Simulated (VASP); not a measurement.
A run of VASP 6.6.1 is set up as follows.

The input INCAR:

```
SYSTEM = Sc2C
PREC = Accurate ; ENCUT = 520
EDIFF = 1E-7 ; ISMEAR = 0
SIGMA = 0.1 ; LREAL = .False.
LASPH = .True. ; NELM = 80
ALGO = Normal ; ISIF = 2
LWAVE = .False. ; LCHARG = .False.
LDIPOL = .True. ; IDIPOL = 3
DIPOL = 0.5 0.5 0.500 ; GGA = PE
IVDW = 12 ; NBANDS = 20
```

The input KPOINTS:

```
Automatic mesh
0
Gamma
  15 15 1
  0 0 0
```

File POSCAR:

```
Sc2C
1.0
    3.2400000000      0.0000000000      0.0000000000
   -1.6200000000      2.8059223082      0.0000000000
    0.0000000000      0.0000000000     30.9232404882
Sc C
2 1
Direct
    0.3333333333      0.6666666667      0.4599007096
    0.6666666667      0.3333333333      0.5400992904
    0.0000000000      0.0000000000      0.5000000000
```

Potentials or basis: VASP PAW PBE potentials, release 64 (Sc_sv, C).

Command:

```console
$ cat potpaw_PBE.64/Sc_sv/POTCAR potpaw_PBE.64/C/POTCAR > POTCAR
$ mpirun -np 1 vasp_std > vasp.out
```

(1) Estimate the dispersion energy per atom.

(2) What does it give for the band gap on the k mesh?

## Answers

(1) -0.221 eV.

(2) none (metal or under the smearing width).

Timing: the PBE+D3(BJ) single point behind this (3 atoms in its input) took 3.4 min of wall time on one MPI rank of Intel Xeon 6975P-C (Granite Rapids). The host was shared with other jobs, which can slow a run.
